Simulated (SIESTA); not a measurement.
# MoSe2 under changes of volume

One of the cells (28.692 Å³/atom); the others are scaled copies at fixed shape and fractional positions:

```
Mo Se
1.0
     3.32115    0.00000    0.00000
    -1.66058    2.87620    0.00000
     0.00000    0.00000   36.04450
Mo Se
4 8
Direct
  0.33333 0.66667 0.09444
  0.33333 0.66667 0.71746
  0.66667 0.33333 0.28254
  0.66667 0.33333 0.90556
  0.66667 0.33333 0.04854
  0.66667 0.33333 0.67162
  0.33333 0.66667 0.23664
  0.33333 0.66667 0.85967
  0.66667 0.33333 0.14033
  0.66667 0.33333 0.76336
  0.33333 0.66667 0.32838
  0.33333 0.66667 0.95146
```

| Item | Value |
| --- | --- |
| Program | SIESTA 5.4.2 |
| Functional | LDA |
| Potentials or basis | PseudoDojo 0.4 standard (LDA files) |
| Basis | DZP (energy shift 0.003 Ry; two zetas on semicore shells) |
| Grid cutoff | 800 Ry |
| Energy shift | 0.003 Ry |
| k mesh | 7 × 7 × 1 |
| Occupations | fermi-dirac, width 0.05 eV |
| Spin | no spin polarisation |

| volume (Å³/atom) | energy over the lowest point (meV/atom) | gap on the mesh (eV) | largest force (eV/Å) |
| --- | --- | --- | --- |
| 26.971 | 27.10 | 1.34 | 1.537 |
| 27.545 | 10.13 | 1.32 | 1.137 |
| 28.118 | ? | ? | ? |
| 28.692 | 0.00 | 1.28 | 0.445 |
| 29.266 | 5.17 | 1.26 | 0.135 |
| 29.840 | 16.26 | 1.23 | 0.245 |
| 30.414 | 32.58 | 1.21 | 0.517 |

Question: What does the run at 28.118 Å³/atom give?

Answer: Energy over the lowest point 1.39 meV/atom; gap on the mesh 1.30 eV; largest force 0.780 eV/Å.

Worked out: A Birch-Murnaghan fit of order 3 (a polynomial in V^(-2/3)) to the other rows has its minimum at 28.52 Å³/atom with B0 = V·E''(V) = 94 GPa and B' = 4.5 at fixed shape and positions, which overstates the stiffness. It gives 1.39 meV/atom at 28.118 Å³/atom, against the run's 1.39. A straight line through the other rows of the gap, of slope -1.08 eV per unit of ln V, gives 1.30 eV, against the run's 1.30.

Energies are extrapolated to zero smearing.

Caveats: the basis of atomic orbitals isn't converged, which shifts pressures, moduli and gaps.

A mesh can miss the band edges. Spin-orbit coupling on Mo, Se is left out.

Timing: 7 timed runs behind this (LDA single point; inputs of 12 atoms) needed 3.5 to 4.1 min of wall time each (median 3.8 min), on one thread of Arm Neoverse V1. Launch command of the longest: `siesta MoSe2.fdf > MoSe2.out 2>&1`. The hosts were shared, so the times are rough.
